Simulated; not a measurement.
## A series in volume scale on GdSe

All results are calculated. Periodic Kohn-Sham DFT of a crystal at fixed atoms, scaled to volume_scale times the given cell; pressure positive in compression, energy less spherical unpolarised free atoms, largest_vzz the field gradient of largest size among the nuclei.

The cell before it is scaled or strained (space group Fm-3m, No. 225):
```
GdSe
1.0
      0.0000     2.8855     2.8855
      2.8855     0.0000     2.8855
      2.8855     2.8855     0.0000
Gd Se
1 1
Direct
  0.00000 0.00000 0.00000
  0.50000 0.50000 0.50000
```

Settings of every row: method frozen-core PAW; functional PBE; relativity scalar; k mesh 12x12x12; filling fermi-dirac; smearing width 0.05 eV; wave cutoff 420 eV; paw set soft_2.

Atom:
| element | start moment (bohr magneton) |
| --- | --- |
| Gd | 7 |
| Se | 0 |

Limits: no spin-orbit coupling on heavy atoms; open f shell, the state may not be the lowest; with one magnetic atom in the cell only parallel moments are possible.

| row | volume scale | V (Å³/atom) | pressure (GPa) | cell moment (bohr magneton) |
| --- | --- | --- | --- | --- |
| 1 | 0.96 | 23.064 | 7.048 | 6.803 |
| 2 | 0.98 | 23.544 | 5.1 | 6.801 |
| 3 | 1 | 24.025 | 3.35 | 6.799 |
| 4 | 1.02 | 24.505 | 1.778 | 6.797 |
| 5 | 1.04 | 24.986 | ? | ? |

Question: what pressure should row 5 give?

Worked fit of pressure. Take u = (V_r/V)^(2/3) − 1 with V_r = 23.785 Å³ an atom, which is twice the finite (Eulerian) strain; such expansions in the strain, on which the Birch-Murnaghan equation of state is built, carry the rest volume and the bulk modulus. The shown rows have u = 0.02073, 0.00681, -0.00667, -0.01969. Least squares give pressure = 4.1997 + 129.986 × u + 356.62 × u² GPa; a straight line predicts inner rows, each left out in turn, worse (root mean square 0.092 against 0.0032 GPa). The rows lie off it by 0.000, -0.001, 0.001, -0.001. The withheld row has u = -0.03231, so the fit gives 4.1997 + 129.986 × (-0.03231) + 356.62 × (-0.03231)² = 0.372 GPa.

The calculation gave 0.367 GPa. The fit lies 0.005 GPa (1.4 % of the value, 0.075 % of the column's range) above it; its largest miss of a shown row is 0.001 GPa. This row lies beyond the range of the fit.

The other values of row 5: cell moment 6.794 bohr magneton.

Timing: 5 timed runs behind this (inputs of 2 atoms) took 19 to 34 s of wall time each (median 20 s), on one thread of Arm Neoverse V1. Launch command: `dft run input.yaml --threads 1 --pin off --max-ram 3072MiB --backend cpu --events-out ev --progress --plain --runs-dir out`. The hosts were shared with other jobs. The program was a development build.
